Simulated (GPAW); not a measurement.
# MgO2 (Pa-3) in GPAW: settings compared

Aim: see how the results for MgO2 move with the level of theory and the settings. Levels: revPBE+D3(BJ), TB-mBJ, PBEsol. Tasks: equation of state, single point.

Program: GPAW 26.7.0. These are calculated values, not measurements. Logs are shortened: lines on timing, memory, paths and dates and some standing lists are left out, and cuts for length are marked. The log counts tension as positive stress, the text compression.

### Step 1. The crystal as given

It takes space group Pa-3 (No. 205, cubic). Conventional cell: a = 4.829 Å, b = 4.829 Å, c = 4.829 Å, α = 90.00°, β = 90.00°, γ = 90.00°. Mg (site symmetry -3) is surrounded by 6 O at 2.07 Å. Around O (site symmetry 3) lie 1 O at 1.50 Å.

The cell is a database's computed one.

### Step 2. Equation of state, revPBE+D3(BJ)

File run.py:

```python
from ase.calculators.mixing import SumCalculator
from ase.eos import EquationOfState
from ase.io import Trajectory, read
from ase.units import GPa
from dftd3.ase import DFTD3
from gpaw import GPAW, PW

atoms = read('POSCAR')

traj = Trajectory('eos.traj', 'w')
volumes, energies = [], []
for x in [0.94, 0.96, 0.98, 1.0, 1.02, 1.04, 1.06]:
    a = atoms.copy()
    a.set_cell(atoms.cell * x**(1 / 3), scale_atoms=True)
    calc = GPAW(mode=PW(800),
                xc='revPBE',
                kpts={'size': (4, 4, 4), 'gamma': True},
                occupations={'name': 'fermi-dirac', 'width': 0.05},
                nbands=71,
                convergence={'density': 1e-05, 'energy': 1e-05},
                maxiter=150,
                txt=f'eos-{x:.2f}.txt')
    a.calc = SumCalculator([calc, DFTD3(method='revpbe', damping='d3bj')])
    energies.append(a.get_potential_energy())
    volumes.append(a.get_volume())
    p = -a.get_stress()[:3].mean() / GPa
    calc.write(f'eos-{x:.2f}.gpw')
    traj.write(a)
    print(f'{x:.2f} {volumes[-1]:10.4f} A^3 {energies[-1]:14.6f} eV {p:9.3f} GPa', flush=True)

v0, e0, B = EquationOfState(volumes, energies, eos='birchmurnaghan').fit()
print(f'V0 = {v0:.4f} A^3, E0 = {e0:.6f} eV, B0 = {B / GPa:.2f} GPa')
```

File POSCAR:

```
MgO2
1.0
    4.8286124700      0.0000000000      0.0000000000
    0.0000000000      4.8286124700      0.0000000000
    0.0000000000      0.0000000000      4.8286124700
Mg O
4 8
Direct
    0.0000000000      0.0000000000      0.0000000000
    0.5000000000      0.0000000000      0.5000000000
    0.5000000000      0.5000000000      0.0000000000
    0.0000000000      0.5000000000      0.5000000000
    0.5894244400      0.9105755600      0.0894244400
    0.9105755600      0.0894244400      0.5894244400
    0.0894244400      0.5894244400      0.9105755600
    0.4105755600      0.4105755600      0.4105755600
    0.5894244400      0.5894244400      0.5894244400
    0.9105755600      0.4105755600      0.0894244400
    0.0894244400      0.9105755600      0.4105755600
    0.4105755600      0.0894244400      0.9105755600
```

Potentials or basis: the program's PAW data sets (release 1.2.1) made for this functional, pw.

Command:

```
> OMP_NUM_THREADS=1 python run.py
```

The log of the run:

```text
__  _  _
 | _ |_)|_||  |
 |__||  | ||/\| - 26.7.0

Input parameters:
  mode=PW(ecut=800.0),
  convergence={'density': 1e-05, 'energy': 1e-05},
  kpts=MonkhorstPack(size=(4, 4, 4), gamma=True),
  maxiter=150,
  nbands=71,
  occupations=Occupations(name='fermi-dirac', width=0.05),
  xc=XC(name='revPBE')

Diagonalizing LCAO Hamiltonian
Converting LCAO to pw mode
    .-----------.
   /|           |
  / O           |
 *  | O         |
 |  |O    O     |
 | Mg  O    O   |
 |  .--Mg--O----.
 | /     Mg  O /
 |/           /
 Mg----------*

Atoms  # Å, Bohr magnetons
|    | symbol |        x |        y |        z |    initial magnetic moments |
|----|--------|----------|----------|----------|-----------------------------|
|  0 |     Mg | 0.000000 | 0.000000 | 0.000000 | ( 0.0000,  0.0000,  0.0000) |
|  1 |     Mg | 2.365021 | 0.000000 | 2.365021 | ( 0.0000,  0.0000,  0.0000) |
|  2 |     Mg | 2.365021 | 2.365021 | 0.000000 | ( 0.0000,  0.0000,  0.0000) |
|  3 |     Mg | 0.000000 | 2.365021 | 2.365021 | ( 0.0000,  0.0000,  0.0000) |
|  4 |      O | 2.788002 | 4.307060 | 0.422981 | ( 0.0000,  0.0000,  0.0000) |
|  5 |      O | 4.307060 | 0.422981 | 2.788002 | ( 0.0000,  0.0000,  0.0000) |
|  6 |      O | 0.422981 | 2.788002 | 4.307060 | ( 0.0000,  0.0000,  0.0000) |
|  7 |      O | 1.942040 | 1.942040 | 1.942040 | ( 0.0000,  0.0000,  0.0000) |
|  8 |      O | 2.788002 | 2.788002 | 2.788002 | ( 0.0000,  0.0000,  0.0000) |
|  9 |      O | 4.307060 | 1.942040 | 0.422981 | ( 0.0000,  0.0000,  0.0000) |
| 10 |      O | 0.422981 | 4.307060 | 1.942040 | ( 0.0000,  0.0000,  0.0000) |
| 11 |      O | 1.942040 | 0.422981 | 4.307060 | ( 0.0000,  0.0000,  0.0000) |

Unit cell  # Å
| periodic |        x |        y |        z |  lengths |    angles |
|----------|----------|----------|----------|----------|-----------|
|      yes | 4.730042 | 0.000000 | 0.000000 | 4.730042 | 90.000000 |
|      yes | 0.000000 | 4.730042 | 0.000000 | 4.730042 | 90.000000 |
|      yes | 0.000000 | 0.000000 | 4.730042 | 4.730042 | 90.000000 |

Number of symmetries: 6
Symmetry operations  # r_c * U_cc + t_c -> r_c
|   | kind |            matrix            |
|---|------|------------------------------|
| 0 |  E   |  1, 0, 0,  0, 1, 0,  0, 0, 1 |
| 1 |  C3  |  0, 1, 0,  0, 0, 1,  1, 0, 0 |
| 2 |  C3  |  0, 0, 1,  1, 0, 0,  0, 1, 0 |
| 3 |  S6  |  0, 0,-1, -1, 0, 0,  0,-1, 0 |
| 4 |  S6  |  0,-1, 0,  0, 0,-1, -1, 0, 0 |
| 5 |  i   | -1, 0, 0,  0,-1, 0,  0, 0,-1 |

BZ-sampling:
  Number of BZ points: 64
  Number of IBZ points: 14

  Monkhorst-Pack size: [4, 4, 4]
  Monkhorst-Pack shift: [0.125, 0.125, 0.125]

K-points  # in reciprocal-cell coordinates
|     |                                coordinates |     weight |
|-----|--------------------------------------------|------------|
|   0 | (  0.00000000,   0.00000000,   0.00000000) | 0.01562500 |
|   1 | (  0.25000000,   0.00000000,  -0.25000000) | 0.09375000 |
|   2 | (  0.25000000,   0.00000000,   0.00000000) | 0.09375000 |
|   3 | (  0.25000000,   0.25000000,  -0.25000000) | 0.09375000 |
|   4 | (  0.25000000,   0.25000000,   0.00000000) | 0.09375000 |
|   5 | (  0.25000000,   0.25000000,   0.25000000) | 0.03125000 |
|   6 | (  0.50000000,   0.00000000,   0.00000000) | 0.04687500 |
|   7 | (  0.50000000,   0.00000000,   0.25000000) | 0.09375000 |
|   8 | (  0.50000000,   0.25000000,  -0.25000000) | 0.09375000 |
|   9 | (  0.50000000,   0.25000000,   0.00000000) | 0.09375000 |
| ... |                                            |            |
|  13 | (  0.50000000,   0.50000000,   0.50000000) | 0.01562500 |

Plane wave coefficients: 5520
Cutoff: 800.0 eV

Spin-components: 1 (collinear spins)
Bands:           71
Projectors:      60
Spin-degeneracy: 2
Datatype:        complex128

Parallelization:
  kpt:    1
  domain: 1
  band:   1

Density:
  Valence electrons: 88.0
  Components: 1
  Grid points: [32 32 32]
  Charge: 0.0  # |e|

Potential:
  Grid points: [32 32 32]

species:
  Mg:
    name:    Magnesium
    Z:       12.0
    valence: 10
    core:    2
    charge:  0.0  # [|e|]
    compensation charges:
      type: gauss
      rc: 0.33  # [Å]
      lmax: 2
    cutoffs:
      filter: 1.86  # [Å]
      core: 0.54  # [Å]
    projectors
    | kind |    occ | energy [eV] | rcut [Å] |
    |------|--------|-------------|----------|
    |   2s |  2.000 |     -79.960 |    1.090 |
    |   3s |  2.000 |      -4.681 |    1.090 |
    |   2p |  6.000 |     -46.600 |    1.085 |
    |   3p |  0.000 |      -1.339 |    1.085 |
    |    d |        |       0.000 |    1.037 |

    Using partial waves for Mg as LCAO basis

  O:
    name:    Oxygen
    Z:       8.0
    valence: 6
    core:    2
    charge:  0.0  # [|e|]
    compensation charges:
      type: gauss
      rc: 0.21  # [Å]
      lmax: 2
    cutoffs:
      filter: 1.17  # [Å]
      core: 0.83  # [Å]
    projectors
    | kind |    occ | energy [eV] | rcut [Å] |
    |------|--------|-------------|----------|
    |   2s |  2.000 |     -23.998 |    0.688 |
    |   2p |  4.000 |      -8.969 |    0.598 |
    |    s |        |       3.214 |    0.688 |
    |    p |        |      18.243 |    0.598 |
    |    d |        |       0.000 |    0.619 |

    Using partial waves for O as LCAO basis

Reference energy: -38147.008262  # eV

eigensolver:
  PPCG
  Converge bands: occupied
  niter=2

density mixing:
  MSR1-Mixer
  Pratt-step length: 0.05
  Maximum mixing coefficient: 0.75
  Old densities: 10
  SVD Regularization: 0.005
  Good broyden scale: 1.0
  Trust region scale: 1.0
  Backstep threshold: 4.0
  History deletion threshold: 6.0
  Fourier metric: weight=20.0, sigma=0.015

occupation numbers:
  Fermi-Dirac:
    width: 0.0500  # eV

poisson solver:
  ecut: 6400.0  # eV

xc functional:
  name: revPBE with 2 nearest neighbor stencil

convergence criteria:
- Maximum integral of absolute [dens]ity change: 1e-05 electrons / valence electron
- Maximum [total energy] change in last 3 cyles: 1e-05 eV / valence electron
- Maximum integral of absolute [eigenst]ate change: 4e-08 eV^2 / valence electron
maximum number of iterations: 150

SCF iterations
|iter     | |      energy | eigst |  dens |
|---------|-|-------------|-------|-------|
|iter:   1| |  -68.191119 | +0.75 |       |
|iter:   2| |  -67.462057 | -0.83 | -0.98 |
|iter:   3| |  -63.976845 | -0.27 | -1.02 |
|iter:   4| |  -63.940278 | -1.58 | -1.57 |
|iter:   5| |  -63.952228 | -2.63 | -2.19 |
|iter:   6| |  -63.953613 | -4.02 | -2.82 |
|iter:   7| |  -63.953705 | -5.07 | -3.41 |
|iter:   8| |  -63.953711c| -5.86 | -3.94 |
|iter:   9| |  -63.953712c| -6.98 | -4.56 |
|iter:  10| |  -63.953712c| -7.48c| -4.94 |
|iter:  11| |  -63.953712c| -9.00c| -6.01c|

Converged in 11 steps
Energy contributions relative to reference atoms: (reference = -38147.008262)

Energy contributions:
  Kinetic:         109.153155
  Coulomb:         -93.566925
  Zero:              1.818854
  External:          0.000000
  Xc:              -81.358796
  Entropy:          -0.000000
  Spinorbit:         0.000000
  ----------------------------
  Free energy:     -63.953712
  Extrapolated:    -63.953712

dipole moment: (-13.505377, -13.505377, -13.505377)  # |e|*Ang

Fermi level: 6.317
Eigenvalues  # (at kpt = [0.000, 0.000, 0.000])
| band index |      eig [eV] | occ [0-2] |
|------------|---------------|-----------|
|          0 |       -67.532 |     2.000 |
|        ... |               |           |
|         36 |         3.243 |     2.000 |
|         37 |         3.243 |     2.000 |
|         38 |         3.243 |     2.000 |
|         39 |         4.702 |     2.000 |
|         40 |         4.702 |     2.000 |
|         41 |         4.702 |     2.000 |
[... 8 lines left out ...]
|         50 |        16.670 |     0.000 |
|         51 |        16.670 |     0.000 |
|        ... |               |           |
|         70 |        27.382 |     0.000 |

Gap: 4.422 eV
Transition (v -> c):
  (s=0, k=0, n=43, [0.00, 0.00, 0.00]) -> (s=0, k=5, n=44, [0.25, 0.25, 0.25])
Direct/indirect transitions are different
Direct gap: 4.638 eV
Transition at: (s=0, k=6, n=43, [0.50, 0.00, 0.00])

Stress tensor  # eV/Ang^3
|         x |         y |         z |
|-----------|-----------|-----------|
| -0.133229 | -0.000000 | -0.000000 |
| -0.000000 | -0.133229 | -0.000000 |
| -0.000000 | -0.000000 | -0.133229 |

# Writing to eos-0.94.gpw (mode='')
```

Wall time 11 min (1 thread of Arm Neoverse V2, shared host); peak memory 0.49 GiB.

Results:

- Equilibrium volume: 9.58 Å³/atom
- Bulk modulus at fixed shape and positions: 143 GPa
- Pressure derivative of the bulk modulus: 4.1

Energy against volume, from the lowest point:
```
volume (Å³/atom)  energy (meV/atom)
           8.819              31.08
           9.007              17.04
           9.194               7.44
           9.382               1.93
           9.569               0.00
           9.757               1.43
           9.945               5.83
```

Caveat: the k mesh is coarse; the cell was scaled at fixed shape and fractional positions, which overstates the stiffness of a crystal with free parameters, most of all of layers and chains.

### Step 3. Single point, TB-mBJ

File run.py:

```python
from ase.dft.bandgap import bandgap
from ase.io import read, write
from gpaw import GPAW, PW

atoms = read('MgO2.cif')

calc = GPAW(mode=PW(800),
            xc='TB09',
            kpts={'size': (4, 4, 4), 'gamma': True},
            occupations={'name': 'fermi-dirac', 'width': 0.05},
            nbands=71,
            convergence={'density': 1e-05, 'energy': 1e-05},
            eigensolver='cg',
            maxiter=150,
            txt='gpaw.txt')
atoms.calc = calc
energy = atoms.get_potential_energy()
calc.write('gs.gpw')
write('result.traj', atoms)
print('Fermi level:', round(calc.get_fermi_level(), 4), 'eV')
print(f'Gap: {bandgap(calc)[0]:.4f} eV, direct: {bandgap(calc, direct=True)[0]:.4f} eV')
```

File MgO2.cif:

```cif
data_MgO2
_cell_length_a 4.82861247
_cell_length_b 4.82861247
_cell_length_c 4.82861247
_cell_angle_alpha 90.00000000
_cell_angle_beta 90.00000000
_cell_angle_gamma 90.00000000
_space_group_name_H-M_alt 'P1'
_space_group_name_Hall 'P 1'
_space_group_IT_number 1
loop_
_space_group_symop_operation_xyz
'x,y,z'
loop_
_atom_site_label
_atom_site_type_symbol
_atom_site_symmetry_multiplicity
_atom_site_Wyckoff_symbol
_atom_site_fract_x
_atom_site_fract_y
_atom_site_fract_z
_atom_site_occupancy
Mg1 Mg 1 a 0.0000000000 0.0000000000 0.0000000000 1
Mg2 Mg 1 a 0.5000000000 0.0000000000 0.5000000000 1
Mg3 Mg 1 a 0.5000000000 0.5000000000 0.0000000000 1
Mg4 Mg 1 a 0.0000000000 0.5000000000 0.5000000000 1
O1 O 1 a 0.5894244400 0.9105755600 0.0894244400 1
O2 O 1 a 0.9105755600 0.0894244400 0.5894244400 1
O3 O 1 a 0.0894244400 0.5894244400 0.9105755600 1
O4 O 1 a 0.4105755600 0.4105755600 0.4105755600 1
O5 O 1 a 0.5894244400 0.5894244400 0.5894244400 1
O6 O 1 a 0.9105755600 0.4105755600 0.0894244400 1
O7 O 1 a 0.0894244400 0.9105755600 0.4105755600 1
O8 O 1 a 0.4105755600 0.0894244400 0.9105755600 1
```

Potentials or basis: GPAW PAW data sets for LDA (gpaw-data 1.2.1), pw.

Command:

```
> OMP_NUM_THREADS=1 python run.py
```

It took 8.3 min on 1 thread of Arm Neoverse V2, shared host; peak memory 0.42 GiB.

Results (log left out):

```yaml
Band_gap_on_the_k_mesh: 6.61 eV, indirect (least direct gap 6.76 eV)
```

Levels at points of the mesh, in eV from the valence-band top:
```tsv
k point	band 41	band 42	band 43	band 44	band 45	band 46	band 47	band 48
(0.00, 0.00, 0.00)	-0.36	-0.36	0.00	0.00	7.18	7.18	7.18	7.29
(0.50, 0.00, 0.00)	-0.51	-0.51	-0.10	-0.10	6.66	6.66	7.10	7.10
(0.50, 0.50, 0.00)	-0.37	-0.37	-0.37	-0.37	6.87	6.87	6.87	6.87
(0.50, 0.50, 0.50)	-0.42	-0.42	-0.42	-0.42	7.13	7.13	7.13	7.13
```

Caveat: the k mesh is coarse; a model potential gives levels but no total energy; the PAW data sets were made with another functional, which shifts forces and pressure a little.

### Step 4. Equation of state, PBEsol

File run.py:

```python
from ase.eos import EquationOfState
from ase.io import Trajectory, read
from ase.units import GPa
from gpaw import GPAW, PW, setup_paths

setup_paths.insert(0, '.')

atoms = read('POSCAR')

traj = Trajectory('eos.traj', 'w')
volumes, energies = [], []
for x in [0.94, 0.96, 0.98, 1.0, 1.02, 1.04, 1.06]:
    a = atoms.copy()
    a.set_cell(atoms.cell * x**(1 / 3), scale_atoms=True)
    calc = GPAW(mode=PW(800),
                xc='PBEsol',
                kpts={'size': (4, 4, 4), 'gamma': True},
                occupations={'name': 'fermi-dirac', 'width': 0.05},
                nbands=71,
                convergence={'density': 1e-05, 'energy': 1e-05},
                maxiter=150,
                txt=f'eos-{x:.2f}.txt')
    a.calc = calc
    energies.append(a.get_potential_energy(force_consistent=True))
    volumes.append(a.get_volume())
    p = -a.get_stress()[:3].mean() / GPa
    calc.write(f'eos-{x:.2f}.gpw')
    traj.write(a)
    print(f'{x:.2f} {volumes[-1]:10.4f} A^3 {energies[-1]:14.6f} eV {p:9.3f} GPa', flush=True)

v0, e0, B = EquationOfState(volumes, energies, eos='birchmurnaghan').fit()
print(f'V0 = {v0:.4f} A^3, E0 = {e0:.6f} eV, B0 = {B / GPa:.2f} GPa')
```

POSCAR is that of step 2.

Potentials or basis: PAW data sets generated in the run's folder for this functional, pw.

Command:

```
> gpaw-setup -f PBEsol Mg O
> OMP_NUM_THREADS=1 python run.py
```

The log of the run:

```text
__  _  _
 | _ |_)|_||  |
 |__||  | ||/\| - 26.7.0

Input parameters:
  mode=PW(ecut=800.0),
  convergence={'density': 1e-05, 'energy': 1e-05},
  kpts=MonkhorstPack(size=(4, 4, 4), gamma=True),
  maxiter=150,
  nbands=71,
  occupations=Occupations(name='fermi-dirac', width=0.05),
  xc=XC(name='PBEsol')

Diagonalizing LCAO Hamiltonian
Converting LCAO to pw mode
    .-----------.
   /|           |
  / O           |
 *  | O         |
 |  |O    O     |
 | Mg  O    O   |
 |  .--Mg--O----.
 | /     Mg  O /
 |/           /
 Mg----------*

Atoms  # Å, Bohr magnetons
|    | symbol |        x |        y |        z |    initial magnetic moments |
|----|--------|----------|----------|----------|-----------------------------|
|  0 |     Mg | 0.000000 | 0.000000 | 0.000000 | ( 0.0000,  0.0000,  0.0000) |
|  1 |     Mg | 2.365021 | 0.000000 | 2.365021 | ( 0.0000,  0.0000,  0.0000) |
|  2 |     Mg | 2.365021 | 2.365021 | 0.000000 | ( 0.0000,  0.0000,  0.0000) |
|  3 |     Mg | 0.000000 | 2.365021 | 2.365021 | ( 0.0000,  0.0000,  0.0000) |
|  4 |      O | 2.788002 | 4.307060 | 0.422981 | ( 0.0000,  0.0000,  0.0000) |
[... 173 lines left out ...]
Energy contributions:
  Kinetic:          94.120940
  Coulomb:         -81.466238
  Zero:              1.615063
  External:          0.000000
  Xc:              -85.772825
  Entropy:          -0.000000
  Spinorbit:         0.000000
  ----------------------------
  Free energy:     -71.503059
  Extrapolated:    -71.503059

dipole moment: (-13.568959, -13.568959, -13.568959)  # |e|*Ang

Fermi level: 6.129
Eigenvalues  # (at kpt = [0.000, 0.000, 0.000])
| band index |      eig [eV] | occ [0-2] |
|------------|---------------|-----------|
|          0 |       -67.186 |     2.000 |
|        ... |               |           |
|         36 |         2.941 |     2.000 |
|         37 |         2.941 |     2.000 |
|         38 |         2.941 |     2.000 |
|         39 |         4.454 |     2.000 |
|         40 |         4.454 |     2.000 |
|         41 |         4.454 |     2.000 |
[... 8 lines left out ...]
|         50 |        16.034 |     0.000 |
|         51 |        16.034 |     0.000 |
|        ... |               |           |
|         70 |        26.486 |     0.000 |

Gap: 4.234 eV
Transition (v -> c):
  (s=0, k=0, n=43, [0.00, 0.00, 0.00]) -> (s=0, k=3, n=44, [0.25, 0.25, -0.25])
Direct/indirect transitions are different
Direct gap: 4.459 eV
Transition at: (s=0, k=6, n=43, [0.50, 0.00, 0.00])

Stress tensor  # eV/Ang^3
|         x |         y |         z |
|-----------|-----------|-----------|
| -0.073210 |  0.000000 |  0.000000 |
|  0.000000 | -0.073210 |  0.000000 |
|  0.000000 |  0.000000 | -0.073210 |

# Writing to eos-0.94.gpw (mode='')
```

stdout:

```text
0.94   105.8266 A^3     -71.503059 eV    11.730 GPa
0.96   108.0782 A^3     -71.642162 eV     7.740 GPa
0.98   110.3299 A^3     -71.728226 eV     4.147 GPa
1.00   112.5815 A^3     -71.765893 eV     0.900 GPa
1.02   114.8331 A^3     -71.760914 eV    -2.021 GPa
1.04   117.0848 A^3     -71.716115 eV    -4.667 GPa
1.06   119.3364 A^3     -71.635553 eV    -7.050 GPa
V0 = 113.4066 A^3, E0 = -71.769020 eV, B0 = 150.04 GPa
```

It took 10 min on 1 thread of Arm Neoverse V2, shared host; peak memory 0.5 GiB.

What came out:

```yaml
Equilibrium_volume: 9.45 Å³/atom
Bulk_modulus_at_fixed_shape_and_positions: 150 GPa
Pressure_derivative_of_the_bulk_modulus: 4.0
```

Energy against volume, from the lowest point:
```
volume (Å³/atom)  energy (meV/atom)
           8.819              21.90
           9.007              10.31
           9.194               3.14
           9.382               0.00
           9.569               0.41
           9.757               4.15
           9.945              10.86
```

Caveat: the k mesh is coarse; the cell was scaled at fixed shape and fractional positions, which overstates the stiffness of a crystal with free parameters, most of all of layers and chains.

### Step 5. The runs side by side

```tsv
task	level	potentials or basis	V0 of scaled cells (Å³/atom)	B0 (GPa)
equation of state	revPBE+D3(BJ)	the program's PAW data sets (release 1.2.1) made for this functional, pw	9.58	143
single point	TB-mBJ	GPAW PAW data sets for LDA (gpaw-data 1.2.1), pw	-	-
equation of state	PBEsol	PAW data sets generated in the run's folder for this functional, pw	9.45	150
```

Alike in all rows: no spin polarisation; cell as given; k mesh 4 × 4 × 4; cutoff (eV) 800; smearing fermi-dirac 0.05 eV.

Caveats: the cell was scaled at fixed shape and fractional positions, which overstates the stiffness of a crystal with free parameters, most of all of layers and chains (some runs); a model potential gives levels but no total energy (some runs); the PAW data sets were made with another functional, which shifts forces and pressure a little (some runs).

Total energies depend on the potentials used, so only differences within one code and one set of settings carry meaning.
